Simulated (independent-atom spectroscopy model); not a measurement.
Model calculation of the refractive index n = 1 − δ + i β from Henke atomic scattering factors, independent atoms; the tables cover 30 eV to 30 keV.

The intended calculation: AlAgS₂, density 3.972 g/cm³, photon energy 929.7 eV.

Q: This was typed. What does the program do?

```yaml
formula: AlAgS2
density: 3.972   # g/cm3
photon_energy: 60000   # eV
```

A: It refuses the input: photon energy outside the tables. The typed 60000 eV is above 30 keV. The sound input gives δ = 7.719e-04 and β = 2.401e-04.
